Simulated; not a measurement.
Geometry optimisation: input, command and trajectory.

```yaml
crystal:
  lattice:
    - [3.8108719367, 0.0, 0.0]
    - [0.0, 3.8108719367, 0.0]
    - [0.0, 0.0, 5.5840847429]
  atoms:
    - { symbol: "Y", position: [0.5, 0.0, 0.7101701072] }
    - { symbol: "Y", position: [0.0, 0.5, 0.2898298928] }
    - { symbol: O, position: [0.0, 0.0, 0.5] }
    - { symbol: O, position: [0.5, 0.5, 0.5] }
    - { symbol: F, position: [0.5, 0.5, 0.0] }
    - { symbol: F, position: [0.0, 0.0, 0.0] }
basis:
  ecutwfc: 420
kpoints:
  mp_grid: { grid: [6, 6, 4] }
hamiltonian:
  xc: pbesol
scf:
  occupations: { method: gaussian, width: 0.02 }
output:
  forces: true
  stress: true
  eigenvalues: true
relax:
  adjacent_minimum: "off"
  f_tol: 0.008
  max_steps: 40
```

```bash
dft run input.yaml --threads 1 --pin off --max-ram 2560MiB --backend cpu --events-out ev --progress --plain --runs-dir out
```

Computed with an electronic-structure code, DFT PBEsol, scalar-relativistic, plane waves, PAW.

Of 4 frames 3 are shown, positions in Å and forces in eV/Å; the SCF threshold varies from step to step.

```xyz
6
Lattice="3.8109 0.0000 0.0000 0.0000 3.8109 0.0000 0.0000 0.0000 5.5841" Properties=species:S:1:pos:R:3:forces:R:3 pbc="T T T" step=1 free_energy_over_end_meV_per_atom=0.05
Y     1.9054    0.0000    3.9657    0.0000    0.0000   -0.0884
Y     0.0000    1.9054    1.6184    0.0000    0.0000    0.0884
O     0.0000    0.0000    2.7920    0.0000    0.0000    0.0000
O     1.9054    1.9054    2.7920    0.0000    0.0000    0.0000
F     1.9054    1.9054    0.0000    0.0000    0.0000    0.0000
F     0.0000    0.0000    0.0000    0.0000    0.0000    0.0000
6
Lattice="3.8109 0.0000 0.0000 0.0000 3.8109 0.0000 0.0000 0.0000 5.5841" Properties=species:S:1:pos:R:3:forces:R:3 pbc="T T T" step=2 free_energy_over_end_meV_per_atom=0.03
Y     1.9054    0.0000    3.9596    0.0000    0.0000    0.0703
Y     0.0000    1.9054    1.6245    0.0000    0.0000   -0.0703
O     0.0000    0.0000    2.7920    0.0000    0.0000    0.0000
O     1.9054    1.9054    2.7920    0.0000    0.0000    0.0000
F     1.9054    1.9054    0.0000    0.0000    0.0000    0.0000
F     0.0000    0.0000    0.0000    0.0000    0.0000    0.0000
6
Lattice="3.8109 0.0000 0.0000 0.0000 3.8109 0.0000 0.0000 0.0000 5.5841" Properties=species:S:1:pos:R:3:forces:R:3 pbc="T T T" step=4 free_energy_over_end_meV_per_atom=0.00
Y     1.9054    0.0000    3.9623    0.0000    0.0000    0.0000
Y     0.0000    1.9054    1.6218    0.0000    0.0000    0.0000
O     0.0000    0.0000    2.7920    0.0000    0.0000    0.0000
O     1.9054    1.9054    2.7920    0.0000    0.0000    0.0000
F     1.9054    1.9054    0.0000    0.0000    0.0000    0.0000
F     0.0000    0.0000    0.0000    0.0000    0.0000    0.0000
```

The run took 16 s on 1 thread of Intel(R) Xeon(R) Processor @ 2.70GHz, on a shared host, peak memory 0.4 GiB.